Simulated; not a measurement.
Crystal: InP.

```xyz
2
Lattice="0.0000 2.7688 2.7688 2.7688 0.0000 2.7688 2.7688 2.7688 0.0000" Properties=species:S:1:pos:R:3 pbc="T T T"
In    0.0000    0.0000    0.0000
P     2.7688    2.7688    2.7688
```

Measurements of this composition are mostly on another form, of space group No. 216.

| Property | Result |
| --- | --- |
| Program | unnamed code |
| Task | single point |
| Functional | PBE |
| Potentials or basis | all-electron LAPW, scalar-relativistic |
| Cutoff | 195 eV (chosen from the basis error) |
| Basis error allowed | 0.001 eV/atom |
| k mesh | 8 × 8 × 8 |
| Occupations | fermi-dirac, width 0.05 eV |
| Spin | no spin polarisation |

On this cell: pressure 0.0 GPa; largest force zero by symmetry; band gap on the k mesh none (metal or under the smearing width).

The same run follows on a disturbed copy (atoms moved at random, drawn with an rms of 0.05 Å):

```xyz
2
Lattice="0.0000 2.7688 2.7688 2.7688 0.0000 2.7688 2.7688 2.7688 0.0000" Properties=species:S:1:pos:R:3 pbc="T T T"
In    0.0261   -0.0290   -0.0353
P     2.7392    2.7765    2.8148
```

Q: What does the disturbed cell give?

A: The energy (extrapolated to zero smearing) moves by +4.9 meV/atom; pressure 0.3 GPa; largest force 0.194 eV/Å; band gap on the k mesh none (metal or under the smearing width).

Forces in eV/Å, atoms in the order of the input:
```
In  -0.100  0.064  0.154
P    0.100 -0.064 -0.154
```

Stress tensor (GPa, compression positive):
```
 0.18  0.02  0.04
 0.02 -0.05 -0.02
 0.04 -0.02  0.65
```

Time and hardware: of two timed runs behind this (PBE single point; inputs of 2 atoms), the shorter needed 9.4 s of wall time and the longer 2.1 min, on one thread of Arm Neoverse N1. Launch command: `dft run input.yaml --threads 1 --pin off --max-ram 3072MiB --backend cpu --events-out ev --progress --plain --runs-dir out`. The hosts were shared with other jobs. The program was a development build.
